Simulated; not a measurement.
InTe:

```
Te In
1.0
     0.00000    3.08000    3.08000
     3.08000    0.00000    3.08000
     3.08000    3.08000    0.00000
Te In
1 1
Direct
  0.50000 0.50000 0.50000
  0.00000 0.00000 0.00000
```

```yaml
Program: an electronic-structure code
Task: relaxation of cell and atoms
Functional: BLYP
Potentials_or_basis: all-electron LAPW, scalar-relativistic
Basis_error_allowed: 0.001 eV/atom
k_mesh: 8 × 8 × 8
Occupations: fermi-dirac, width 0.05 eV
Spin: no spin polarisation
```

At the start: volume 29.22 Å³/atom.

**Question.** How do energy, volume and symmetry change on relaxing?

**Answer.** Over 5 steps the energy falls by 94.6 meV/atom and the volume is 34.31 Å³/atom (+17.4 %); space group Fm-3m (No. 225, to 0.05 Å).

Step by step:
| step | energy change (eV) | largest force (eV/Å) | volume (Å³) |
| --- | --- | --- | --- |
| 1 | 0.0000 | 0.0000 | 58.44 |
| 2 | -0.1872 | 0.0000 | 67.41 |
| 3 | -0.1890 | 0.0000 | 68.28 |
| 4 | -0.1892 | 0.0000 | 68.62 |
| 5 | -0.1892 | 0.0000 | 68.62 |

Final structure:
```
Te In
1.0
     0.00000    3.24941    3.24941
     3.24941    0.00000    3.24941
     3.24941    3.24941    0.00000
Te In
1 1
Direct
  0.50000 0.50000 0.50000
  0.00000 0.00000 0.00000
```

Caveat: the volume moved by over 15 %; the volume moved by +17 % from the deposited cell, more than functionals usually miss.

Run time: the BLYP cell relaxation behind this (2 atoms in its input) took 28 s (wall time) on one thread of Arm Neoverse V1, with a peak memory of 0.33 GiB. The command was `dft run input.yaml --threads 1 --pin off --max-ram 3072MiB --backend cpu --events-out ev --progress --plain --runs-dir out`. The host was shared, and the program was a development build.
